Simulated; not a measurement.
InCuO₂: pressure against volume

InCuO₂, R-3m, a = 3.349 Å, c = 17.646 Å. The structure is a COD entry; whether it is the stable form wasn't checked. The program: PBE+U, PAW, 420 eV, Γ-centred 9×9×9 mesh on 4 atoms, Gaussian smearing 0.02 eV; U_eff Cu 4.00 eV; no spin polarisation. Shape and atoms are relaxed at each volume; pressure is positive in compression.

| V (Å³/atom) | P (GPa) |
| --- | --- |
| 12.566 | 18.71 |
| 12.994 | 12.92 |
| 13.422 | ? |
| 13.851 | 3.68 |
| 14.279 | 0.01 |
| 14.708 | -3.12 |
| 15.136 | -5.79 |
| 15.707 | -8.72 |

Q: Take V0 = 14.279 Å³/atom, count pressures from its P0 = 0.01 GPa, fit the third-order Birch–Murnaghan form to the other rows, and predict the missing pressure.

A: With the Eulerian strain f = ½[(V0/V)^(2/3) − 1] and y = (P − P0)/[3f(1 + 2f)^(5/2)], the form is the line y = B0 + 1.5 B0 (B0′ − 4) f. Rows (f, y): 0.04447, 113.3; 0.03244, 113.4; 0.01025, 113.4; -0.00977, 112.2; -0.01906, 111.8; -0.03078, 110.8. Means f = 0.004592, y = 112.48; Σ(Δf)² = 0.004415, ΣΔfΔy = 0.1431; the slope is their ratio. y = 112.3 + 32.40 f GPa, so B0 = 112.3 GPa and B0′ = 4 + 2 × (32.40)/(3 × 112.3) = 4.19. At V = 13.422, f = 0.02106, y = 112.98 and P = 7.92 GPa. The run gave 7.94 GPa, so the fit is 0.02 GPa too low, within the rms miss on the fitted rows (0.04 GPa).

Wall-clock times with 4 atoms in the input, where recorded: PBE+U fixed-volume relaxation (7 runs), 37 to 45 s each; PBE+U cell relaxation, 64 s. They ran on one thread (processor not recorded). This isn't a like-for-like benchmark. The program was a development build.
